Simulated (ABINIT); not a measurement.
# Ta2C (P-3m1) in ABINIT: relaxation of cell and atoms with r2SCAN

Aim: the relaxation of cell and atoms of Ta2C with r2SCAN.

Program: ABINIT 10.8.3 (patched build). These are calculated values, not measurements. Logs are shortened: lines on timing, memory, paths and dates and some standing lists are left out, and cuts for length are marked. The log counts tension as positive stress, the text compression.

## (1) Starting point

Symmetry: P-3m1, No. 164, trigonal system. The conventional cell has a = 3.106 Å, b = 3.106 Å, c = 4.946 Å, α = 90.00°, β = 90.00°, γ = 120.00°. Around Ta (site symmetry 3m) lie 3 C at 2.18 Å. C (site symmetry -3m) is surrounded by 6 Ta at 2.18 Å.

## (2) Relaxation of cell and atoms, r2SCAN

The input, run.abi:

```
# Pseudopotentials
pp_dirpath "./"
pseudos "Ta.GGA_PBE-JTH.xml, C.GGA_PBE-JTH.xml"

# Structure
acell 3*1.0 Angstrom
rprim
     3.1059000000     0.0000000000     0.0000000000
    -1.5529500000     2.6897883016     0.0000000000
     0.0000000000     0.0000000000     4.9464000000
ntypat 2
znucl 73 6
natom 3
typat 1 1 2
xred
     0.6666666667     0.3333333333     0.7479900000
     0.3333333333     0.6666666667     0.2520100000
     0.0000000000     0.0000000000     0.0000000000
chkprim 0
chksymtnons 0
tolsym 1.0e-6

# Plane-wave basis
ecut 23.0
pawecutdg 45.0
pawovlp -1

# k points
kptopt 1
ngkpt 5 5 3
nshiftk 1
shiftk 0.0 0.0 0.0

# Exchange and correlation
ixc -497498
usekden 1
pawxcdev 0

# Bands and occupations
nband 19
occopt 3
tsmear 0.00183747

# SCF cycle
nstep 100
tolvrs 1.0e-7

# Output
iomode 3
prtwf 0
prtden 0
prteig 0
prtebands 0

# Relaxation
ionmov 2
ntime 60
tolmxf 0.0001
optcell 2
dilatmx 1.08
ecutsm 0.5
```

Potentials or basis: JTH PAW PBE v2.0.

Started as:

```console
$ abinit run.abi > log 2>&1
```

run.abo:

```text
.Version 10.8.3 of ABINIT
 Symmetries : space group P-3 m 1 (#164); Bravais hP (primitive hexag.)
================================================================================
 Values of the parameters that define the memory need of the present run
     intxc =       0    ionmov =       2      iscf =      17    lmnmax =      18
     lnmax =       6     mgfft =      45  mpssoang =       3    mqgrid =    3049
     natom =       3  nloc_mem =       2    nspden =       1   nspinor =       1
    nsppol =       1      nsym =      12    n1xccc =       1    ntypat =       2
    occopt =       3   xclevel =       2
       mpw =        1860          nfft =       40500          nkpt =          12
 PAW method is used; the additional fine FFT grid is defined by:
   mgfftf=        64    nfftf =    102400
================================================================================
================================================================================

--------------------------------------------------------------------------------
------------- Echo of variables that govern the present computation ------------
--------------------------------------------------------------------------------
 -outvars: echo values of preprocessed input variables --------
            acell      1.8897261259E+00  1.8897261259E+00  1.8897261259E+00 Bohr
              amu      1.80947900E+02  1.20110000E+01
          chkprim           0
      chksymtnons           0
          dilatmx      1.08000000E+00
             ecut      2.30000000E+01 Hartree
           ecutsm      5.00000000E-01 Hartree
           ionmov           2
              ixc     -497498
         kptrlatt        5    0    0      0    5    0      0    0    3
          kptrlen      2.80420239E+01
            natom           3
            nband          19
            ngfft          30      30      45
          ngfftdg          40      40      64
             nkpt          12
            nstep         100
             nsym          12
            ntime          60
           ntypat           2
           occopt           3
          optcell           2
        pawecutdg      4.50000000E+01 Hartree
          pawovlp     -1.0000000000E+00
         pawxcdev           0
           prtden           0
        prtebands           0
           prteig           0
          prtkden           1
            prtwf           0
            rprim      3.1059000000E+00  0.0000000000E+00  0.0000000000E+00
                      -1.5529500000E+00  2.6897883016E+00  0.0000000000E+00
                       0.0000000000E+00  0.0000000000E+00  4.9464000000E+00
          spgroup         164
           tolmxf      1.00000000E-04
           tolsym      1.00000000E-06
           tolvrs      1.00000000E-07
           tsmear      1.83747000E-03 Hartree
            typat      1  1  2
          usekden           1
           useylm           1
           xangst      1.5529500000E+00  8.9659610053E-01  3.6998577360E+00
                       1.3184603497E-17  1.7931922011E+00  1.2465422640E+00
                       0.0000000000E+00  0.0000000000E+00  0.0000000000E+00
            xcart      2.9346501872E+00  1.6943210756E+00  6.9917178259E+00
                       2.4915289689E-17  3.3886421511E+00  2.3556234833E+00
                       0.0000000000E+00  0.0000000000E+00  0.0000000000E+00
             xred      6.6666666667E-01  3.3333333333E-01  7.4799000000E-01
                       3.3333333333E-01  6.6666666667E-01  2.5201000000E-01
                       0.0000000000E+00  0.0000000000E+00  0.0000000000E+00
            znucl       73.00000    6.00000

================================================================================

 chkinp: Checking input parameters for consistency.

================================================================================
== DATASET  1 ==================================================================

--- !DatasetInfo
iteration_state: {dtset: 1, }
dimensions: {natom: 3, nkpt: 12, mband: 19, nsppol: 1, nspinor: 1, nspden: 1, mpw: 1860, }
cutoff_energies: {ecut:  23.0, pawecutdg:  45.0, }
electrons: {nelect:   3.00000000E+01, charge:   0.00000000E+00, occopt:   3.00000000E+00, tsmear:   1.83747000E-03, }
meta: {optdriver: 0, ionmov: 2, optcell: 2, iscf: 17, paral_kgb: 0, }
...

 Real(R)+Recip(G) space primitive vectors, cartesian coordinates (Bohr,Bohr^-1):
 R(1)=  5.8693004  0.0000000  0.0000000  G(1)=  0.1703781  0.0983678  0.0000000
 R(2)= -2.9346502  5.0829632  0.0000000  G(2)=  0.0000000  0.1967356  0.0000000
 R(3)=  0.0000000  0.0000000  9.3473413  G(3)=  0.0000000  0.0000000  0.1069823
 Unit cell volume ucvol=  2.7886333E+02 bohr^3
 Angles (23,13,12)=  9.00000000E+01  9.00000000E+01  1.20000000E+02 degrees

 Coarse grid specifications (used for wave-functions):

 getcut: wavevector=  0.0000  0.0000  0.0000  ngfft=  30  30  45
         ecut(hartree)=     26.827   => boxcut(ratio)=   2.01889

 Fine grid specifications (used for densities):

 getcut: wavevector=  0.0000  0.0000  0.0000  ngfft=  40  40  64
         ecut(hartree)=     52.488   => boxcut(ratio)=   2.08967

--- Pseudopotential description ------------------------------------------------
- pspini: atom type   1  psp file is ./Ta.GGA_PBE-JTH.xml
 Pseudopotential format is: paw10
 basis_size (lnmax)=  6 (lmn_size= 18), orbitals=   0   0   1   1   2   2
 Spheres core radius: rc_sph= 2.41973345
 Shapefunction is SIN type: shapef(r)=[sin(pi*r/rshp)/(pi*r/rshp)]**2
 Radius for shape functions =  2.11065461
 Compensation charge density is not taken into account in XC energy/potential

- pspini: atom type   2  psp file is ./C.GGA_PBE-JTH.xml
 Pseudopotential format is: paw10
 basis_size (lnmax)=  4 (lmn_size=  8), orbitals=   0   0   1   1
 Spheres core radius: rc_sph= 1.50736703
 Shapefunction is SIN type: shapef(r)=[sin(pi*r/rshp)/(pi*r/rshp)]**2
 Radius for shape functions =  1.30052589
 Compensation charge density is not taken into account in XC energy/potential

   4.74577619E+03                                ecore*ucvol(ha*bohr**3)
--------------------------------------------------------------------------------

================================================================================

=== [ionmov= 2] Broyden-Fletcher-Goldfarb-Shanno method (forces)
================================================================================

--- Iteration: ( 1/60) Internal Cycle: (1/1)
--------------------------------------------------------------------------------

---SELF-CONSISTENT-FIELD CONVERGENCE--------------------------------------------

--- !BeginCycle
iteration_state: {dtset: 1, itime: 1, icycle: 1, }
solver: {iscf: 17, nstep: 100, nline: 4, wfoptalg: 10, }
tolerances: {tolvrs: 1.00E-07, }
...
[... 657 lines left out ...]
  5.88153545851590E+00  0.00000000000000E+00  0.00000000000000E+00
 -2.94076772925795E+00  5.09355912030705E+00  0.00000000000000E+00
  0.00000000000000E+00  0.00000000000000E+00  9.34789643429132E+00
 Unitary Cell Volume (ucvol) [Bohr^3]=  2.80043800673516E+02
 Angles (23,13,12)= [degrees]
  9.00000000000000E+01  9.00000000000000E+01  1.20000000000130E+02
 Lengths [Bohr]
  5.88153545851590E+00  5.88153545849280E+00  9.34789643429132E+00
 Stress tensor in cartesian coordinates (strten) [Ha/bohr^3]
 -4.68587507539142E-07  0.00000000000000E+00  0.00000000000000E+00
  0.00000000000000E+00 -4.68586873671184E-07  0.00000000000000E+00
  0.00000000000000E+00  0.00000000000000E+00 -7.52194703683429E-07
 Total energy (etotal) [Ha]= -4.00165785234878E+01

 Difference of energy with previous step (new-old):
           Absolute (Ha)=-1.47654E-07
           Relative     =-3.68981E-09

 At Broyd/MD step   6, gradients are converged :
  max grad (force/stress) = 7.5219E-05 < tolmxf= 1.0000E-04 ha/bohr (free atoms)

================================================================================

 ----iterations are completed or convergence reached----

 Mean square residual over all n,k,spin=   40.661E-11; max=  31.916E-10
 reduced coordinates (array xred) for    3 atoms
       0.666666666667      0.333333333333      0.745440994372
       0.333333333333      0.666666666667      0.254559005628
      -0.000000000000     -0.000000000000      0.000000000000
 rms dE/dt=  8.3702E-05; max dE/dt=  1.7756E-04; dE/dt below (all hartree)
    1       0.000000000000     -0.000000000000      0.000177559348
    2       0.000000000000      0.000000000000     -0.000177559348
    3       0.000000000000      0.000000000000      0.000000000000

 cartesian coordinates (angstrom) at end:
    1      1.55618726382654     0.89846513567501     3.68746831497583
    2     -0.00000000000000     1.79693027135002     1.25922544457666
    3     -0.00000000000000    -0.00000000000000     0.00000000000000

 cartesian forces (hartree/bohr) at end:
    1      0.00000000000000     0.00000000000000    -0.00001899457804
    2     -0.00000000000000    -0.00000000000000     0.00001899457804
    3      0.00000000000000     0.00000000000000    -0.00000000000000
 frms,max,avg= 8.9541300E-06 1.8994578E-05   0.000E+00  0.000E+00  0.000E+00 h/b

 cartesian forces (eV/Angstrom) at end:
    1      0.00000000000000     0.00000000000000    -0.00097674047450
    2     -0.00000000000000    -0.00000000000000     0.00097674047450
    3      0.00000000000000     0.00000000000000    -0.00000000000000
 frms,max,avg= 4.6043988E-04 9.7674047E-04   0.000E+00  0.000E+00  0.000E+00 e/A
 length scales=  5.881535458516  5.881535458493  9.347896434291 bohr
              =  3.112374527653  3.112374527641  4.946693759552 angstroms
 Fermi (or HOMO) energy (hartree) =   0.10404   Average Vxc (hartree)=  -0.49390
 Eigenvalues (hartree) for nkpt=  12  k points:
 kpt#   1, nband= 19, wtk=  0.01333, kpt=  0.0000  0.0000  0.0000 (reduced coord)
  -2.46779   -2.46510   -1.22805   -1.20231   -1.20231   -1.19810   -1.19810   -1.19503
  -0.40626   -0.15939   -0.03628   -0.03628   -0.02576    0.10412    0.12193    0.12193
   0.14639    0.14639    0.19137
      occupation numbers for kpt#   1
   2.00000    2.00000    2.00000    2.00000    2.00000    2.00000    2.00000    2.00000
   2.00000    2.00000    2.00000    2.00000    2.00000    0.97655    0.00012    0.00012
   0.00000    0.00000    0.00000
 prteigrs : prtvol=0 or 1, do not print more k-points.

--- !EnergyTerms
iteration_state     : {dtset: 1, itime: 6, icycle: 1, }
comment             : Components of total free energy in Hartree
kinetic             :  1.50830275788119E+01
hartree             :  1.66827286769333E+01
xc                  : -1.72172015892389E+01
Ewald energy        : -1.04320321766542E+02
psp_core            :  1.69465497108530E+01
local_psp           : -1.80826013535383E+01
PAW spherical_terms :  5.08913173034537E+01
internal            : -4.00165014392669E+01
'-kT*entropy'       : -1.08294874747289E-04
total_energy        : -4.00166097341417E+01
total_energy_eV     : -1.08890742373041E+03
...

--- !EnergyTermsDC
iteration_state     : {dtset: 1, itime: 6, icycle: 1, }
comment             : '"Double-counting" decomposition of free energy'
band_energy         : -2.54339841171789E+01
Ewald energy        : -1.04320321766542E+02
psp_core            :  1.69465497108530E+01
xc_dc               : -2.35358010903601E+01
PAW spherical_terms :  9.63270870346147E+01
internal            : -4.00164702286130E+01
'-kT*entropy'       : -1.08294874747289E-04
total_energy_dc     : -4.00165785234878E+01
total_energy_dc_eV  : -1.08890657444525E+03
...

--- !EnergyTermsWithPAWCore
iteration_state     : {dtset: 1, itime: 6, icycle: 1, }
comment             : 'Components of total free energy, including PAW core contributions'
Total energy        : -3.12489668912689E+04
Total energy DC     : -3.12489668600582E+04
Total energy (eV)   : -8.50327707866190E+05
Total energy DC (eV): -8.50327707016904E+05
...

 rms coord change=  1.2016E-03   atom, delta coord (reduced):
     1        0.000000000000      0.000000000000     -0.002549005628
     2        0.000000000000      0.000000000000      0.002549005628
     3       -0.000000000000     -0.000000000000      0.000000000000

 Cartesian components of stress tensor (hartree/bohr^3)
  sigma(1 1)= -4.68587508E-07  sigma(3 2)=  0.00000000E+00
  sigma(2 2)= -4.68586874E-07  sigma(3 1)=  0.00000000E+00
  sigma(3 3)= -7.52194704E-07  sigma(2 1)=  0.00000000E+00

-Cartesian components of stress tensor (GPa)         [Pressure=  1.6568E-02 GPa]
- sigma(1 1)= -1.37863204E-02  sigma(3 2)=  0.00000000E+00
- sigma(2 2)= -1.37863018E-02  sigma(3 1)=  0.00000000E+00
- sigma(3 3)= -2.21303322E-02  sigma(2 1)=  0.00000000E+00

== END DATASET(S) ==============================================================
================================================================================

 -outvars: echo values of variables after computation  --------
            acell      5.8815354585E+00  5.8815354585E+00  9.3478964343E+00 Bohr
           etotal     -4.0016578523E+01
            fcart      2.4416709930E-28  1.5506693456E-27 -1.8994578043E-05
                      -4.8833419860E-28 -2.2555190482E-27  1.8994578043E-05
                       2.4416709930E-28  7.0484970255E-28 -1.1293772630E-21
            rprim      1.0000000000E+00  0.0000000000E+00  0.0000000000E+00
                      -5.0000000000E-01  8.6602540378E-01  0.0000000000E+00
                       0.0000000000E+00  0.0000000000E+00  1.0000000000E+00
           strten     -4.6858750754E-07 -4.6858687367E-07 -7.5219470368E-07
                       0.0000000000E+00  0.0000000000E+00  0.0000000000E+00
           xangst      1.5561872638E+00  8.9846513568E-01  3.6874683150E+00
                      -1.0371732701E-16  1.7969302714E+00  1.2592254446E+00
                      -7.5670230839E-28 -1.9842877541E-28  0.0000000000E+00
             xred      6.6666666667E-01  3.3333333333E-01  7.4544099437E-01
                       3.3333333333E-01  6.6666666667E-01  2.5455900563E-01
                      -2.7993585205E-28 -7.3617686997E-29  0.0000000000E+00
 Calculation completed.
```

Run time: 4.5 min. Hardware: 1 thread of Arm Neoverse V2, shared host; peak memory 0.16 GiB.

Results:

```yaml
Free_energy: -1088.9066 eV
Relaxed_volume: 13.83 Å³/atom
Relaxed_cell: a = 3.112 Å, b = 3.112 Å, c = 4.947 Å, α = 90.00°, β = 90.00°, γ = 120.00°
Space_group_after_relaxing_to_0.05_Å: P-3m1 (No. 164)
Energy_gained_by_relaxing: 2.2 meV/atom
Ionic_steps: 6
Pressure_after_relaxing: 0.0 GPa
Band_gap_on_the_k_mesh: none (metal or under the smearing width)
Valence_electrons_inside_the_program's_atomic_spheres: Ta 10.60; C 2.50
```

The path:
```csv
step,energy change (eV),largest force (eV/Å),pressure (GPa),volume (Å³)
1,0.0000,0.4905,2.07,41.32
2,-0.0030,0.2652,-0.16,41.59
3,-0.0045,0.0945,-0.60,41.61
4,-0.0054,0.0102,-0.28,41.54
5,-0.0067,0.0117,-0.03,41.50
6,-0.0067,0.0010,0.02,41.50
```

Final structure:
```
CELL_PARAMETERS angstrom
3.11237 0.00000 0.00000
-1.55619 2.69540 0.00000
0.00000 0.00000 4.94669
ATOMIC_POSITIONS crystal
Ta 0.66667 0.33333 0.74544
Ta 0.33333 0.66667 0.25456
C 0.00000 0.00000 0.00000
```

Caveat: the k mesh is coarse (spacing up to 0.47 Å⁻¹), so the values aren't converged; totals of a meta-GGA on PAW files have another zero than those of a GGA; the PAW data sets were made with another functional, which shifts forces and pressure a little. Zero-point motion and thermal expansion aren't in these numbers.
